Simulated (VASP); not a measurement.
# SnPt3 (Pm-3m) in VASP: reference runs, part 2 of 2

VASP 6.6.1. Earlier steps stand in the parts before.

## 3. Single point, PBEsol (atoms moved at random, drawn with an rms of 0.05 Å)

Input file INCAR:

```
ALGO = Normal
EDIFF = 1E-7
ENCUT = 520
GGA = PS
ISIF = 2
ISMEAR = -1
LASPH = T
LCHARG = F
LREAL = F
LWAVE = F
NBANDS = 30
NELM = 80
PREC = Accurate
SIGMA = 0.05
```

Input file KPOINTS:

```
k-points
0
Gamma
  7 7 7
```

Input file POSCAR:

```
SnPt3
1.0
    4.0000000000      0.0000000000      0.0000000000
    0.0000000000      4.0000000000      0.0000000000
    0.0000000000      0.0000000000      4.0000000000
Pt Sn
3 1
Direct
    0.5053980000      0.4971330000      0.0115720000
    0.5073360000      0.0078070000      0.5042880000
    0.0024280000      0.5046330000      0.4928310000
   -0.0068240000      0.0043080000     -0.0083130000
```

Potentials or basis: VASP PAW PBE potentials, release 64 (Pt, Sn_d).

Command:

```sh
$ cat potpaw_PBE.64/Pt/POTCAR potpaw_PBE.64/Sn_d/POTCAR > POTCAR
$ mpirun -np 1 vasp_std > vasp.out
```

OUTCAR:

```text
EDIFF = 1E-7
   ENCUT = 520
   GGA = PS
   ISIF = 2
   ISMEAR = -1
   LASPH = T
   LREAL = F
   NELM = 80
   PREC = Accurate

 ion  position               nearest neighbor table
   1  0.505  0.497  0.012-   3 2.77   4 2.77   2 2.78   3 2.78   4 2.82   2 2.82   2 2.84   4 2.84
                             3 2.87   2 2.88   4 2.88   3 2.89
   2  0.507  0.008  0.504-   4 2.75   1 2.78   3 2.81   1 2.82   3 2.82   4 2.83   3 2.83   4 2.83
                             1 2.84   3 2.85   1 2.88   4 2.90
   3  0.002  0.505  0.493-   1 2.77   1 2.78   2 2.81   2 2.82   4 2.82   4 2.83   4 2.83   4 2.83
                             2 2.83   2 2.85   1 2.87   1 2.89
   4  0.993  0.004  0.992-   2 2.75   1 2.77   1 2.82   3 2.82   2 2.83   3 2.83   3 2.83   3 2.83
                             2 2.83   1 2.84   1 2.88   2 2.90

  LATTYP: Found a simple cubic cell.
 ALAT       =     4.0000000000

  Lattice vectors:

 A1 = (   4.0000000000,   0.0000000000,   0.0000000000)
 A2 = (   0.0000000000,   4.0000000000,   0.0000000000)
 A3 = (   0.0000000000,   0.0000000000,   4.0000000000)

Analysis of symmetry for initial positions (statically):
=====================================================================
[... 180 lines left out ...]
 cond. band min:      11.9320192689   @ k =   0.0000   0.1429   0.0000
 fundamental gap:      0.1984491314
 Fermi energy:        11.8639670212

 k-point     1 :       0.0000    0.0000    0.0000
  band No.  band energies     occupation
      1     -10.0728      2.00000
      2     -10.0723      2.00000
      3     -10.0574      2.00000
      4     -10.0566      2.00000
      5     -10.0557      2.00000
      6      -0.2695      2.00000
[... 781 lines left out ...]
     29      20.0644      0.00000
     30      20.5214      0.00000

 [... further k-points ...]

------------------------ aborting loop because EDIFF is reached ----------------------------------------

  FORCE on cell =-STRESS in cart. coord.  units (eV):
  Direction    XX          YY          ZZ          XY          YZ          ZX
  --------------------------------------------------------------------------------------
  -------------------------------------------------------------------------------------
  Total        0.6236620      0.4760181      0.6404664     -0.0337563     -0.0224143      0.1054140
  in kB       15.6127686     11.9166472     16.0334484     -0.8450558     -0.5611208      2.6389362
  external PRESSURE =      14.5209547 kB  Pullay stress =       0.0000000 kB

 VOLUME and BASIS-vectors are now :
 -----------------------------------------------------------------------------
  energy-cutoff  :      520.00
  volume of cell :       64.00
      direct lattice vectors                 reciprocal lattice vectors
     4.000000000  0.000000000  0.000000000     0.250000000  0.000000000  0.000000000
     0.000000000  4.000000000  0.000000000     0.000000000  0.250000000  0.000000000
     0.000000000  0.000000000  4.000000000     0.000000000  0.000000000  0.250000000

 POSITION                                       TOTAL-FORCE (eV/Angst)
 -----------------------------------------------------------------------------------
      2.02159      1.98853      0.04629        -0.287841      0.325233     -0.513734
      2.02934      0.03123      2.01715        -0.339132     -0.322565      0.066518
      0.00971      2.01853      1.97132         0.264130      0.133818      0.362524
      3.97270      0.01723      3.96675         0.362844     -0.136486      0.084691
 -----------------------------------------------------------------------------------
    total drift:                                0.000278     -0.000368     -0.000020

  FREE ENERGIE OF THE ION-ELECTRON SYSTEM (eV)
  ---------------------------------------------------
  free  energy   TOTEN  =       -26.7074052282 eV

  energy  without entropy=      -26.7024537598  energy(sigma->0) =      -26.70492949
```

OSZICAR:

```text
N       E                     dE             d eps       ncg     rms          rms(c)
DAV:   1     0.406061896805E+03    0.40606E+03   -0.20960E+04 11102   0.197E+03
DAV:   2     0.151749923960E+02   -0.39089E+03   -0.36906E+03 10880   0.535E+02
DAV:   3    -0.264937203377E+02   -0.41669E+02   -0.40002E+02 11500   0.131E+02
DAV:   4    -0.278070687441E+02   -0.13133E+01   -0.13092E+01 11832   0.237E+01
DAV:   5    -0.278429786692E+02   -0.35910E-01   -0.35907E-01 12970   0.415E+00    0.194E+01
DAV:   6    -0.268512945200E+02    0.99168E+00   -0.24191E+00 11640   0.103E+01    0.956E+00
DAV:   7    -0.267242316396E+02    0.12706E+00   -0.16399E-01 13828   0.441E+00    0.391E+00
DAV:   8    -0.267089748662E+02    0.15257E-01   -0.27539E-02 13950   0.130E+00    0.340E-01
DAV:   9    -0.267074113534E+02    0.15635E-02   -0.65886E-03 13280   0.937E-01    0.734E-02
DAV:  10    -0.267074135295E+02   -0.21761E-05   -0.35269E-04 11682   0.169E-01    0.322E-02
DAV:  11    -0.267074044958E+02    0.90337E-05   -0.40758E-05 13066   0.723E-02    0.130E-02
DAV:  12    -0.267074048830E+02   -0.38719E-06   -0.36255E-06 13024   0.141E-02    0.334E-03
DAV:  13    -0.267074051733E+02   -0.29039E-06   -0.40227E-07 11498   0.548E-03    0.120E-03
DAV:  14    -0.267074052282E+02   -0.54836E-07   -0.25498E-08  6480   0.161E-03
   1 F= -.26707405E+02 E0= -.26704929E+02  d E =-.495147E-02
```

stdout:

```text
POSCAR found type information on POSCAR PtSn
 POSCAR found :  2 types and       4 ions
 scaLAPACK will be used
 -----------------------------------------------------------------------------
|                                                                             |
|                                                                             |
|     You enforced a specific xc type in the INCAR file but a different       |
|     I HOPE YOU KNOW WHAT YOU ARE DOING!                                     |
|                                                                             |
 -----------------------------------------------------------------------------

 LDA part: xc-table for (Slater+PW92), standard interpolation
 POSCAR, INCAR and KPOINTS ok, starting setup
 FFT: planning ... GRIDC
 FFT: planning ... GRID_SOFT
 FFT: planning ... GRID
 WAVECAR not read
 entering main loop
```

Wall time 4.2 min (1 thread of Intel Xeon Platinum 8488C (Sapphire Rapids), shared host); peak memory 0.38 GiB.

What came out:

| Quantity | Value |
| --- | --- |
| Free energy | -26.7074 eV |
| Pressure | 1.5 GPa |
| Largest force | 0.673 eV/Å |
| Band gap on the k mesh | none (metal or under the smearing width) |

Forces on the atoms (eV/Å):
```
Pt  -0.288  0.325 -0.514
Pt  -0.339 -0.323  0.067
Pt   0.264  0.134  0.363
Sn   0.363 -0.136  0.085
```

Levels at points of the mesh, in eV from the Fermi level:
```csv
k point,band 18,band 19,band 20,band 21,band 22,band 23,band 24,band 25,band 26,band 27
"(0.00, 0.00, 0.00)",-1.33,-1.26,-1.12,-0.43,0.08,0.08,0.09,2.89,6.16,6.18
```

Caveat: the PAW data sets were made with another functional, which shifts forces and pressure a little.
